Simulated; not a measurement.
The system is ThIr2.

```
Th Ir
1.0
     0.00000    3.82100    3.82100
     3.82100    0.00000    3.82100
     3.82100    3.82100    0.00000
Th Ir
2 4
Direct
  0.75000 0.75000 0.75000
  0.50000 0.50000 0.50000
  0.12500 0.62500 0.12500
  0.12500 0.12500 0.62500
  0.62500 0.12500 0.12500
  0.12500 0.12500 0.12500
```

Base run:

- Program: an electronic-structure code
- Functional: r2SCAN
- Potentials or basis: built-in PAW
- Cutoff: 500 eV (not typed: the program's choice for these potentials)
- k mesh: 5 × 5 × 5
- Occupations: fermi-dirac, width 0.05 eV
- Spin: no spin polarisation
- Hubbard terms: Ir d U = 5 eV, Th f U = 5 eV

Its results: band gap on the k mesh none (metal or under the smearing width); pressure 9.8 GPa.

The run is repeated on the same cell with these changes: hubbard terms from Ir d U = 5 eV, Th f U = 5 eV to Ir d U = 8 eV, Th f U = 8 eV. What comes out?

Band gap on the k mesh none (metal or under the smearing width); pressure 13.9 GPa.

Caveats: the magnetic or orbital state may not be the lowest; spin-orbit coupling is left out, which moves the levels of the heavy elements; U without spin polarisation on a metal has little footing; the PAW data sets come from PBE, with cores solved anew for the run's functional, which leaves a small shift of forces and pressure; the U is typed as a test and isn't derived for this compound.

Time and hardware: of two timed runs behind this (inputs of 6 atoms), the shorter took 13 s of wall time and the longer 14 s, on 2 threads of Arm Neoverse V1. Launch command: `dft run input.yaml --threads 2 --pin off --max-ram 5632MiB --backend cpu --events-out ev --progress --plain --runs-dir out`. The hosts were shared, so the times are rough. The program was a development build.
